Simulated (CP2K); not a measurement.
Runs of CP2K 2026.2 on TiAs. Symmetry: P6_3/mmc, No. 194, hexagonal system. The conventional cell has a = 3.680 Å, b = 3.680 Å, c = 6.024 Å, α = 90.00°, β = 90.00°, γ = 120.00°. Around As (site symmetry -6m2) lie 6 Ti at 2.60 Å. Around Ti (site symmetry -3m) lie 6 As at 2.60 Å. The cell is a database's computed one.

```csv
potentials or basis,ADDED_MOS,gap on the mesh (eV),pressure (GPa)
"POTENTIAL_UZH As GTH-PBE-q5, Ti GTH-PBE-q12; ccGRB-D basis",[20],none,-0.6
"POTENTIAL_UZH As GTH-PBE-q5, Ti GTH-PBE-q12; TZV2P-MOLOPT-PBE-GTH basis",[20],none,-1.7
"POTENTIAL_UZH As GTH-PBE-q5, Ti GTH-PBE-q12; TZVP-MOLOPT-PBE-GTH basis",[20],none,-1.5
"POTENTIAL_UZH As GTH-PBE-q5, Ti GTH-PBE-q12; DZVP-MOLOPT-PBE-GTH basis",[20],none,-1.5
"GTH_POTENTIALS As GTH-PBE-q5, Ti GTH-PBE-q12; TZVP-MOLOPT-SR-GTH basis",[20],none,-1.6
"GTH_POTENTIALS As GTH-PBE-q5, Ti GTH-PBE-q12; DZVP-MOLOPT-SR-GTH basis",[20],none,-1.5
"GTH_POTENTIALS As GTH-PBE-q5, Ti GTH-PBE-q12; SZV-MOLOPT-SR-GTH basis",[11],none,(a)
```

Alike in all rows: task band structure; level PBEsol; no spin polarisation; cell as given; k mesh 8 × 8 × 5; smearing fermi-dirac 0.05 eV.

Fill in the values left out.

(a) -2.2.

Caveats: the potentials were made for another functional, which shifts forces and pressure; the basis of atomic orbitals isn't converged, which shifts pressures, moduli and gaps; a minimal basis gives rough bond lengths, pressures and levels (some runs).

A k mesh can miss the band edges, and the runs leave out spin-orbit coupling on As.

A gap of «none» marks a metal or a gap under the smearing width.

Timing: 7 timed runs behind this (PBEsol band structure; inputs of 4 atoms) took 7.5 to 40 s of wall time each (median 22 s), on 4 MPI ranks of Arm Neoverse V1. Launch command: `OMP_NUM_THREADS=1 mpirun -n 4 cp2k.psmp -i tias_bands.inp -o tias_bands.out`. The hosts were shared with other jobs.
